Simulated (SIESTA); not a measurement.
Write an ASE script for SIESTA 5.4.2 that does the following.

```
Task                : equation of state
Functional          : PBEsol
Potentials or basis : PseudoDojo 0.4 standard (PBEsol files)
Basis               : DZP (energy shift 0.003 Ry; two zetas on semicore shells)
Grid cutoff         : 800 Ry
Energy shift        : 0.003 Ry
k mesh              : 7 × 7 × 7
Occupations         : fermi-dirac, width 0.05 eV
Spin                : no spin polarisation
```

The system is Ag2S.

```xyz
3
Lattice="0.0000 3.1240 3.1240 3.1240 0.0000 3.1240 3.1240 3.1240 0.0000" Properties=species:S:1:pos:R:3 pbc="T T T"
Ag    1.5620    1.5620    1.5620
Ag    4.6860    4.6860    4.6860
S     0.0000    0.0000    0.0000
```

The cell is a database's computed one.

These files were run (other wordings do the same):

run.py

```python
from ase import Atoms
from ase.calculators.siesta import Siesta
from ase.units import Ry, GPa
from ase.eos import EquationOfState

atoms = Atoms(
    ['Ag', 'Ag', 'S'],
    cell=[
        [0.0, 3.123988, 3.123988],
        [3.123988, 0.0, 3.123988],
        [3.123988, 3.123988, 0.0],
    ],
    scaled_positions=[
        [0.25, 0.25, 0.25],
        [0.75, 0.75, 0.75],
        [0.0, 0.0, 0.0],
    ],
    pbc=True,
)

fdf = {
    'SCFMustConverge': False,
    'OccupationFunction': 'FD',
    'ElectronicTemperature': '0.05 eV',
    'MaxSCFIterations': '120',
    'SCF.Mixer.Method': 'Pulay',
    'SCF.Mixer.Weight': '0.25',
    'SCF.Mixer.History': '8',
    'SCF.DM.Tolerance': '5.0e-05',
    'SCF.H.Tolerance': '1.0e-03 eV',
    'WriteForces': 'true',
    'Charge.Mulliken': 'end',
    'PAO.Basis': ['Ag.1 5', 'n=4 0 2', '  2.721 0.000', 'n=5 0 2', '  7.906 0.000', 'n=4 1 2', '  3.101 0.000', 'n=5 1 1', '  7.906', 'n=4 2 2', '  5.119 0.000'],
}
calc = Siesta(
    label="Ag2S",
    command="siesta < PREFIX.fdf > PREFIX.out",
    pseudo_path="pseudos",
    pseudo_qualifier="",
    xc=('GGA', 'PBEsol'),
    basis_set="DZP",
    mesh_cutoff=800 * Ry,
    energy_shift=0.003 * Ry,
    kpts=[7, 7, 7],
    spin="non-polarized",
    fdf_arguments=fdf,
)
atoms.calc = calc

cell0 = atoms.cell.copy()
volumes, energies = [], []
for x in [0.94, 0.96, 0.98, 1.0, 1.02, 1.04, 1.06]:
    atoms.set_cell(cell0 * x ** (1 / 3), scale_atoms=True)
    volumes.append(atoms.get_volume() / len(atoms))
    energies.append(atoms.get_potential_energy(force_consistent=True) / len(atoms))
    print(f"V = {volumes[-1]:.5f} A^3/atom   F = {energies[-1]:.6f} eV/atom", flush=True)
v0, e0, b0 = EquationOfState(volumes, energies, eos="birchmurnaghan").fit()
print(f"v0 = {v0:.4f} A^3/atom, e0 = {e0:.5f} eV/atom, B0 = {b0 / GPa:.1f} GPa")
```

Potentials or basis: PseudoDojo 0.4 standard (PBEsol files), DZP (energy shift 0.003 Ry; two zetas on semicore shells).

Run with:

```console
$ python run.py
```

Results of the run:

| Quantity | Value |
| --- | --- |
| Equilibrium volume | 19.01 Å³/atom (rough: see the caveat) |
| Bulk modulus | 86 GPa (rough) |

Caveat: the minimum lies near or beyond the end of the volumes run; short orbitals over semicore shells can move pressures by several GPa; the basis of atomic orbitals isn't converged, which shifts pressures, moduli and gaps.

It took 2.8 min on 1 thread of Intel(R) Xeon(R) 6975P-C (Granite Rapids) (shared host), peak memory 0.34 GiB.
